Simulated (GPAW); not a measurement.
The system is PdAu3.

```xyz
4
Lattice="4.0711 0.0000 0.0000 0.0000 4.0711 0.0000 0.0000 0.0000 4.0711" Properties=species:S:1:pos:R:3 pbc="T T T"
Au    2.0355    2.0355    0.0000
Au    2.0355    0.0000    2.0355
Au    0.0000    2.0355    2.0355
Pd    0.0000    0.0000    0.0000
```

The cell comes from a database or a generator and needn't be the stable form of this composition.

| Property | Result |
| --- | --- |
| Program | GPAW 26.7.0 |
| Task | relaxation of cell and atoms |
| Functional | PBEsol |
| Dispersion | D3 |
| Potentials or basis | PAW data sets generated in the run's folder for this functional |
| Cutoff | 600 eV |
| Basis | pw |
| k mesh | 7 × 7 × 7 |
| Occupations | fermi-dirac, width 0.05 eV |
| Spin | no spin polarisation |

At the start: pressure -7.9 GPa; volume 16.87 Å³/atom.

How do energy, volume and symmetry change on relaxing?

Over 4 steps the energy falls by 20.1 meV/atom and the volume is 16.10 Å³/atom (-4.6 %); space group Pm-3m (No. 221, to 0.05 Å).

Step by step:
```
step  energy change (eV)  largest force (eV/Å)  pressure (GPa)  volume (Å³)
   1              0.0000                0.0000           -7.94        67.47
   2             -0.0272                0.0000           -6.60        66.87
   3             -0.0796                0.0000            0.77        64.13
   4             -0.0803                0.0000           -0.06        64.40
```

Final structure:
```yaml
crystal:
  lattice:
    - [4.00826, 0.00000, 0.00000]
    - [0.00000, 4.00826, 0.00000]
    - [0.00000, 0.00000, 4.00826]
  atoms:
    - { symbol: Au, position: [0.50000, 0.50000, 0.00000] }
    - { symbol: Au, position: [0.50000, 0.00000, 0.50000] }
    - { symbol: Au, position: [0.00000, 0.50000, 0.50000] }
    - { symbol: Pd, position: [0.00000, 0.00000, 0.00000] }
```

Caveat: with these Cu and Au data sets, volumes or pressures lay over 1.5 % or 2 GPa off other programs in two to four cells of ten; the real-space grid changes only in steps as the cell moves; pairwise dispersion overbinds metals, which lowers pressure and volume.

Time and hardware: the PBEsol+D3 cell relaxation behind this (4 atoms in its input) took 2.1 min of wall time on one thread of Arm Neoverse V2. The host was shared with other jobs, which can slow a run.
